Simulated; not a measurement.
# Se on an N site in AlN, calculated

Level of theory: PBE, collinear spin where a state has unpaired electrons to hold, scalar-relativistic; plane waves to 420 eV (PAW set soft_2), k-mesh 2×2×2 shifted by half a step.

The relaxed host crystal (Kohn–Sham gap 4.03 eV over the whole zone):

```
Al N
1.0
     3.13020    0.00000    0.00000
    -1.56510    2.71084    0.00000
     0.00000    0.00000    5.01802
Al N
2 2
Direct
  0.66667 0.33333 0.49923
  0.33333 0.66667 0.99923
  0.66667 0.33333 0.88077
  0.33333 0.66667 0.38077
```

Supercell of 36 atoms, rows of the matrix [[-2,-1,1],[1,-1,1],[1,2,1]] times the cell vectors; Se on an N site at (0.667, 0.333, 0.881) in fractions of the cell above. Atoms are relaxed at the host's cell; charged cells sit in a uniform background.

Distances from the Se atom (Å), by shell of the perfect crystal:

```
shell  perfect crystal            charge +1             charge 0
 4 Al             1.91  2.29 (2.27 to 2.34)  2.31 (2.31 to 2.34)
  6 N             3.09  3.18 (3.10 to 3.26)  3.17 (3.14 to 3.21)
 1 Al             3.10                 3.24                 3.16
  6 N             3.13                 3.17                 3.18
```

```csv
charge,moment of the cell (μB),moment on Se (μB),gap of the cell on the mesh (eV),carriers
+1,0.00,0.00,4.72,none in the bands
0,1.00,0.00,0.25,in a band of the host or near its edge
```

On this mesh the host's own supercell has a gap of 5.22 eV.

At charge 0 a carrier lies in a band of the host or at its edge (levels aligned by the semicore states), so it isn't shown to be bound to the defect (semilocal functionals spread carriers too far and can miss a bound one), and no level is taken from that state.

No formation energy is given, since the neutral cell holds a carrier in a band.

Relaxed cell at charge +1:

```
AlN Se_N charge 1
1.0
    -4.6953   -2.7108    5.0180
     4.6953   -2.7108    5.0180
     0.0000    5.4217    5.0180
Al Se N
18 1 17
Direct
  0.5743 0.5743 0.2410
  0.6134 0.2804 0.6096
  0.2804 0.9429 0.2801
  0.9429 0.2804 0.2801
  0.2804 0.6134 0.6096
  0.6134 0.9429 0.9471
  0.2803 0.2803 0.9470
  0.9449 0.9449 0.6116
  0.9429 0.6134 0.9471
  0.9163 0.5286 0.5830
  0.8906 0.2233 0.8900
  0.5286 0.9163 0.5830
  0.2233 0.2233 0.5572
  0.5555 0.5555 0.8770
  0.9163 0.9163 0.1953
  0.5555 0.2103 0.2222
  0.2233 0.8906 0.8900
  0.2103 0.5555 0.2222
  0.7298 0.7298 0.3965
  0.7408 0.3993 0.7407
  0.3993 0.0741 0.4075
  0.0741 0.3993 0.4075
  0.3993 0.7408 0.7407
  0.7408 0.0741 0.0660
  0.4103 0.4103 0.0770
  0.0732 0.0732 0.7398
  0.0741 0.7408 0.0660
  0.6802 0.3362 0.3469
  0.6837 0.0216 0.6882
  0.3362 0.6802 0.3469
  0.0216 0.0216 0.3504
  0.3519 0.3519 0.6848
  0.6802 0.6802 0.0029
  0.3519 0.0182 0.0185
  0.0216 0.6837 0.6882
  0.0182 0.3519 0.0185
```

Caveats: semilocal functionals make gaps too small, which shifts levels too; small supercell, so energies and levels can be off by tenths of an eV; the atoms kept the symmetry of the start, so a distorted state could lie lower.

Selenium brings one valence electron more than the nitrogen it replaces, so the positive state is the closed-shell one, with Se formally isoelectronic to a nitride anion. The extra electron of the neutral cell leaves no moment on Se and barely alters the Al–Se distances, which suggests that it occupies a spread-out, conduction-band-like state rather than a Se-centred orbital. That fits donor character but doesn't establish a shallow donor.

The main structural effect is size: the four Al neighbours move out from 1.91 Å to an average of 2.29 Å in the positive state, because the Se valence shell is far larger than that of N. The stiff nitride lattice resists this expansion, so the site is probably under strong local compression. The smaller gap of the positive cell, 4.72 eV against 5.22 eV for the host, may reflect Se 4p states raised above the N 2p valence band, or an empty donor state drawn down from the conduction band. Whether Se captures a second electron through a DX-like distortion, which would limit n-type doping, remains open without the negative state.

Timing: 6 of the runs behind this took 1.4 to 38 s of wall time each (median 4.4 s), on 8 threads of Arm Neoverse V2. For example: PBE cell relaxation (4 atoms), 1.6 s; PBE single point (36 atoms), 2.1 s; PBE phonon run, 6.7 s; PBE relaxation (2 runs, 36 atoms), 13 to 38 s each. Launch command: `dft run input.yaml --threads 8 --pin off --max-ram 16384MiB --backend cpu --events-out ev --progress --plain --runs-dir out`. This isn't a like-for-like benchmark. The machines were shared, so the times are rough. The program was a development build.
